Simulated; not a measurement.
# Te2Pt (P-3m1): relaxation of cell and ions from a Python script

What cell does Te2Pt (P-3m1) relax to? Aim: a relaxation of cell and ions, for Te2Pt (P-3m1), run from a script.

The COD entry's cell or inner coordinates are ideal or old and differ from later refinements, so a difference from it is no clean test against experiment.

All numbers are computed with an electronic-structure code through its Python package. Level of theory: DFT PBE, plane waves, PAW.

## (1) The structure

Symmetry: P-3m1, No. 164, trigonal system. Conventional cell: a = 4.010 Å, b = 4.010 Å, c = 5.201 Å, α = 90.00°, β = 90.00°, γ = 120.00°. Te (site symmetry 3m) is surrounded by 3 Pt at 2.66 Å. Pt (site symmetry -3m) has 6 Te at 2.66 Å as nearest neighbours.

Input file te2pt.cif:

```cif
data_Te2Pt
_cell_length_a 4.010000
_cell_length_b 4.010000
_cell_length_c 5.201000
_cell_angle_alpha 90.00000
_cell_angle_beta 90.00000
_cell_angle_gamma 120.00000
_symmetry_space_group_name_H-M 'P 1'
_symmetry_Int_Tables_number 1
loop_
_symmetry_equiv_pos_as_xyz
'x, y, z'
loop_
_atom_site_label
_atom_site_type_symbol
_atom_site_fract_x
_atom_site_fract_y
_atom_site_fract_z
Te1 Te    0.333333    0.666667    0.250000
Te2 Te    0.666667    0.333333    0.750000
Pt3 Pt    0.000000    0.000000    0.000000
```

## (2) Script

File vcrelax_te2pt.py:

```python
"""Cell relaxation of Te2Pt."""

from collections import Counter
from dataclasses import dataclass

import dft as az
from ase import Atoms
from ase.data import atomic_numbers
from ase.io import write
from ase.io import read
import numpy as np
from pymatgen.core import Structure
import spglib


@dataclass
class RunConfig:
    functional: str = "pbe"
    k_spacing: float = 0.25
    occupations: str = "Fermi-Dirac"
    width_ev: float = 0.02
    extra_bands: int = 2


opts = RunConfig()

def edges_and_angles(cell):
    cell = np.asarray(cell)
    a, b, c = np.linalg.norm(cell, axis=1)
    cosines = cell[1] @ cell[2] / (b * c), cell[0] @ cell[2] / (a * c), cell[0] @ cell[1] / (a * b)
    return (a, b, c, *np.degrees(np.arccos(cosines)))

atoms = read("te2pt.cif")
structure = az.Crystal.from_ase(atoms)

# every cell quantity that the symmetry leaves free
calc = structure.calculation()
calc = calc.functional(opts.functional)
calc = calc.pseudopotentials("paw")
calc = calc.basis(20 * az.Ha)
calc = calc.kpoints(spacing=opts.k_spacing)
calc = calc.occupations(opts.occupations, width=opts.width_ev)
calc = calc.scf(extra_bands=opts.extra_bands, lower_state_search="light")
calc = calc.relax(max_steps=40, cell=True)
calc = calc.band_table()
steps = []


def follow(event):
    if event["event"] != "relax_step":
        return
    row = event["data"]
    steps.append(row)
    print(f"step {row['step']:3d}  E = {row['lagrangian_ev']:.5f} eV  largest force component = {row['allowed_force_max_ev_ang']:.4f} eV/A  P = {row['pressure_gpa']:.3f} GPa")


out = calc.session().plan(threads=1).execute(on_event=follow)
data = out.report

first, last = steps[0], steps[-1]
symbols = [site.symbol for site in out.lattice.sites]
print(f"energy gained {first['lagrangian_ev'] - last['lagrangian_ev']:.4f} eV in {len(steps) - 1} steps")
for label, vectors in (("before", first["cell_ang"]), ("after", out.lattice.cell_ang)):
    print(label, "a b c (A) {:.4f} {:.4f} {:.4f}  angles {:.2f} {:.2f} {:.2f}".format(*edges_and_angles(vectors)), f" V = {abs(np.linalg.det(vectors)):.3f} A^3")
print("final stress xx yy zz (GPa, compression positive):", np.round(np.diag(data["stress_gpa"]), 3) + 0.0)

fractions = [site.position_frac for site in out.lattice.sites]
numbers = [atomic_numbers[s] for s in symbols]
for tolerance in (1e-3, 1e-2, 1e-1):
    print(f"space group at {tolerance} A:", spglib.get_spacegroup((out.lattice.cell_ang, fractions, numbers), symprec=tolerance))

relaxed = Atoms(symbols, positions=[site.position_ang for site in out.lattice.sites], cell=out.lattice.cell_ang, pbc=True)
write("relaxed.cif", relaxed, format="cif")

print("%-22s %14.5f eV" % ("F = E - TS", data["free_energy_ev"]))
print("%-22s %14.5f eV" % ("E", data["internal_energy_ev"]))
print("%-22s %14.5f eV" % ("Harris-Foulkes", data["harris_foulkes_ev"]))
print("%-22s %14.5f eV" % ("Fermi level", data["fermi_energy_ev"]))

final = Structure(out.lattice.cell_ang, [s.symbol for s in out.lattice.sites], [s.position_frac for s in out.lattice.sites])
# shortest distances, periodic images included
shortest = {}
for site, neighbours in zip(final, final.get_all_neighbors(5.0)):
    for other in neighbours:
        pair = "-".join(sorted((site.specie.symbol, other.specie.symbol)))
        shortest[pair] = min(shortest.get(pair, 9e9), other.nn_distance)
for pair, distance in sorted(shortest.items(), key=lambda item: item[1]):
    print(f"shortest {pair:6s} {distance:.4f} A")

gap = None if "band_edges_ev" not in data else data["band_edges_ev"][1] - data["band_edges_ev"][0]
print("gap on the k mesh:", "withheld (metal, or smearing too wide to tell)" if gap is None else f"{gap:.3f} eV")
print("lowest empty less highest filled band, by band count:", round(data["gap_by_band_count_ev"], 3), "eV")
```

## (3) What the engine is handed

The package turns the script's settings into the engine's input:

```yaml
crystal:
  lattice:
    - [4.01, 0.0, 0.0]
    - [-2.004999999999999, 3.472761869175599, 0.0]
    - [0.0, 0.0, 5.201]
  atoms:
    - { symbol: Te, position: [0.3333330000000001, 0.6666670000000001, 0.25] }
    - { symbol: Te, position: [0.6666670000000001, 0.33333300000000005, 0.75] }
    - { symbol: Pt, position: [0.0, 0.0, 0.0] }
basis:
  ecutwfc: 544.22772491976
kpoints:
  mp_grid:
    kspacing: 0.25
hamiltonian:
  xc: pbe
  pseudopotentials:
    kind: paw
scf:
  n_extra_bands: 2
  lower_state_search: light
  occupations:
    method: fermi_dirac
    width: 0.02
relax:
  max_steps: 40
  cell: {}
output:
  eigenvalues: true
```

## (4) Launch

Started as:

```console
> python vcrelax_te2pt.py
```

Without the output at hand: what should come out? Wanted: free energy; moves of the relaxation; energy gained; last largest force component; relaxed conventional cell; space group at the end.

**Answer**, as computed:

| quantity | value |
| --- | --- |
| free energy | -26484.1034 eV (-8828.0345 eV/atom) |
| moves of the relaxation | 5 |
| energy gained (ahead of the last change of basis) | 50.8 meV/atom |
| last largest force component | 0.0002 eV/Å |
| relaxed conventional cell | a = 4.087 Å, b = 4.087 Å, c = 5.419 Å, α = 90.00°, β = 90.00°, γ = 120.00° |
| space group at the end | P-3m1 |

**Reading.** A measured lattice constant a of Te2Pt is 4.025 Å (quoted in “New three-dimensional dispersion in the type-II Dirac semimetals PtTe2 and PdTe2 revealed through Angle Resolved Photoemission Spectroscopy”, 2024, arxiv:2312.15371); the calculated 4.087 Å misses it by +1.5 %. 2 values of this kind are on record in papers (4.025 to 4.0257 Å); this one was drawn at random among those near their median. A measured lattice constant c of Te2Pt is 5.224 Å (quoted in “New three-dimensional dispersion in the type-II Dirac semimetals PtTe2 and PdTe2 revealed through Angle Resolved Photoemission Spectroscopy”, 2024, arxiv:2312.15371); the calculated 5.419 Å misses it by +3.7 %. 2 values of this kind are on record in papers (5.2235 to 5.224 Å); this one was drawn at random among those near their median. That is the cell relaxed with PBE, without thermal expansion or zero-point motion. This level has no dispersion term, which layered crystals need along their stacking axis. The volume grew by 8.2 % over 5 moves, and the space group stayed P-3m1. Spin is left out of this run. For a metal this k-point mesh is coarse: on a finer one energies can move by several to tens of meV an atom and pressures by half a GPa or more, differences at one mesh by less. Only differences from the Fermi energy are physical; the zero of the scale is a convention. Energies along a relaxation are free energies. Rows at an unchanged volume are solved on a plane-wave basis chosen afresh for that cell, so the energy jumps there and such rows are no steps of the walk. Of the deposited cell: the entry's cell lengths or inner coordinates differ somewhat from later room-temperature determinations. Spin-orbit coupling is left out, though heavy elements are present.

**Sources of the measured values.**

From “New three-dimensional dispersion in the type-II Dirac semimetals PtTe2 and PdTe2 revealed through Angle Resolved Photoemission Spectroscopy”, 2024, arxiv:2312.15371, for a bulk crystal of Te2Pt: lattice constant a 4.025 Å; lattice constant c 5.224 Å.

Timing: of two timed runs behind this (inputs of 3 atoms), the shorter took 58 s of wall time and the longer 59 s, on one thread of Arm Neoverse V2. The hosts were shared with other jobs. The program was a development build.
